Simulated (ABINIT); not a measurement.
Runs of ABINIT 10.8.3 (patched build) on TaC. Symmetry: Fm-3m, No. 225, cubic system. Conventional cell: a = 4.446 Å, b = 4.446 Å, c = 4.446 Å, α = 90.00°, β = 90.00°, γ = 90.00°. Around Ta (site symmetry m-3m) lie 6 C at 2.22 Å. C (site symmetry m-3m) has 6 Ta at 2.22 Å as nearest neighbours. 

```tsv
task	level	potentials or basis	spin	k mesh	cutoff (eV)	smearing	fine-grid cutoff	most SCF steps	thinning of the exchange mesh (fockdownsampling)	other keys	mesh quality	gap on the mesh (eV)	pressure (GPa)	V0 of scaled cells (Å³/atom)	B0 (GPa)
band structure	PBE	JTH PAW PBE v2.0	off	10 × 10 × 10	517	fermi-dirac 0.05 eV	1034.03 eV	-	-	-	not flagged	none	6.6	-	-
band structure	BLYP	JTH PAW PBE v2.0	off	10 × 10 × 10	517	fermi-dirac 0.05 eV	1034.03 eV	-	-	-	not flagged	none	17.0	-	-
band structure	revPBE	JTH PAW PBE v2.0	SOC, no magnetisation	10 × 10 × 10	517	fermi-dirac 0.05 eV	1034.03 eV	-	-	-	not flagged	none	(a)	-	-
equation of state	RPBE	JTH PAW PBE v2.0	off	10 × 10 × 10	517	fermi-dirac 0.05 eV	1034.03 eV	-	-	-	not flagged	-	-	11.36	(b)
equation of state	revPBE	JTH PAW PBE v2.0	off	10 × 10 × 10	517	fermi-dirac 0.05 eV	1034.03 eV	-	-	-	not flagged	-	-	11.32	315
single point	HSE06	SPMS NC PBE v1.0	off	8 × 8 × 8	816	fermi-dirac 0.01 eV	-	60	2 × 2 × 2	width = 0.01	not flagged	none	-	-	-
equation of state	BLYP+D3(BJ)	JTH PAW PBE v2.0	off	10 × 10 × 10	517	fermi-dirac 0.05 eV	1034.03 eV	-	-	-	not flagged	-	-	11.00	331
equation of state	PBE	JTH PAW PBE v2.0	off	10 × 10 × 10	707	fermi-dirac 0.05 eV	1306.15 eV	-	-	-	not flagged	-	-	11.21	(c)
equation of state	LDA	JTH PAW LDA v2.0	off	10 × 10 × 10	707	fermi-dirac 0.05 eV	1306.15 eV	-	-	-	not flagged	-	-	10.73	359
single point	HSE06	PseudoDojo NC SR PBE v0.4.1 standard	off	6 × 6 × 6	1007	fermi-dirac 0.05 eV	-	60	2 × 2 × 2	-	coarse	none	-	-	-
single point	r2SCAN	JTH PAW PBE v2.0	off	8 × 8 × 8	626	fermi-dirac 0.05 eV	1224.51 eV	-	-	-	not flagged	none	5.1	-	-
```

Alike in all rows: cell as given.

**Question.** Fill in the values left out.

**Answer.** (a) 10.0; (b) 312; (c) 325.

Caveats: some runs use coarse meshes; the PAW data sets were made with another functional, which shifts forces and pressure a little (some runs); pressures at fixed basis lie under the slope of the energies (some runs); the potentials were made for another functional, which shifts forces and pressure (some runs); spin-orbit coupling is left out, which moves the levels of the heavy elements (some runs); Libxc's HSE differs a little from that of other programs (some runs); so large a pressure means that the cell lies far from this level's equilibrium, or that cutoff or potentials fall short (some runs); exact exchange is summed on a coarse mesh, which widens gaps by tenths of an eV (some runs).

A k mesh can miss the band edges, and rows without SOC leave out spin-orbit coupling on Ta.

A gap of «none» marks a metal or a gap under the smearing width.

Timing: 11 timed runs behind this (inputs of 2 atoms) took 50 s to 15 min of wall time each (median 2 min), on 1 to 4 threads or MPI ranks of Arm Neoverse V2 or Intel Xeon Platinum 8259CL (Skylake/Cascade Lake). Among them: PBE band structure, 50 s on one thread; r2SCAN single point, 61 s on one thread; revPBE equation of state, 89 s on one thread; BLYP+D3(BJ) equation of state, 2 min on one thread; PBE equation of state, 2.7 min on one thread; HSE06 single point (2 runs), 7.9 to 15 min each on 4 MPI ranks. Launch command of the longest: `mpirun --bind-to none -np 4 abinit run.abi > log 2>&1`. This isn't a like-for-like benchmark. The hosts were shared with other jobs, which can slow a run.
